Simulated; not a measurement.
**Cancellation of cutoff errors in InSb**

All numbers below come from an electronic-structure code, DFT PBE, scalar-relativistic, plane waves, PAW.

```
CELL_PARAMETERS angstrom
3.06331 -3.08137 0.00000
3.06331 3.08137 0.00000
0.00000 0.00000 6.12689
ATOMIC_POSITIONS crystal
In 0.27941 0.72059 0.25000
In 0.72059 0.27941 0.75000
Sb 0.77721 0.22279 0.25000
Sb 0.22279 0.77721 0.75000
```

The Γ-centred k-mesh is 10×10×8 and the occupation rule is Gaussian smearing, 0.1 eV. The spin treatment is unpolarised.

A second cell has all atoms moved and the lattice slightly strained:

```yaml
crystal:
  lattice:
    - [3.02069, -3.07818, -0.02604]
    - [3.01061, 3.06817, -0.01597]
    - [-0.04202, 0.01001, 6.19487]
  atoms:
    - { symbol: In, position: [0.29867, 0.71755, 0.23027] }
    - { symbol: In, position: [0.73940, 0.26486, 0.74598] }
    - { symbol: Sb, position: [0.79306, 0.24257, 0.25375] }
    - { symbol: Sb, position: [0.17757, 0.77557, 0.73941] }
```

It ran on a 8×8×6 mesh, another than the first cell's, which shifts the difference by nearly the same amount at every cutoff. Both were run at several values of the cutoff; energies per atom at zero smearing, errors against the largest value (600 eV), which isn't proved converged itself.

```tsv
cutoff	error, first cell (meV)	error, second cell (meV)
200 eV	9299.39	9236.33
250 eV	1033.25	1036.78
300 eV	80.83	82.05
350 eV	4.69	4.68
420 eV	1.41	1.42
```

Problem. At the largest value the second cell lies 36.42 meV/atom above the first. What is the error of that difference at each value, and where does each quantity come within 1 meV/atom?

Solution. The error of the difference is the second cell's error less the first's:
```csv
cutoff,difference (meV),its error (meV)
200 eV,-26.64,-63.06
250 eV,39.95,3.54
300 eV,37.64,1.22
350 eV,36.41,-0.01
420 eV,36.43,0.02
```

No value below the largest brings the first cell's total energy within 1 meV/atom, while the difference is there from 350 eV on. Most of the error cancels, by a factor of about 147 in the median. A missing short wave mostly misdescribes the region near each nucleus, which both cells share; what doesn't cancel comes largely from the change of volume and bonding.

This form isn't the usual stable structure of the compound.

Cost: 12 timed runs behind this (PBE single point; inputs of 4 atoms) needed 11 to 99 s of wall time each (median 31 s), on one thread of Arm Neoverse V2. Launch command: `dft run input.yaml --threads 1 --pin off --max-ram 2560MiB --backend cpu --events-out ev --progress --plain --runs-dir out`. The hosts were shared, so the times are rough. The program was a development build.
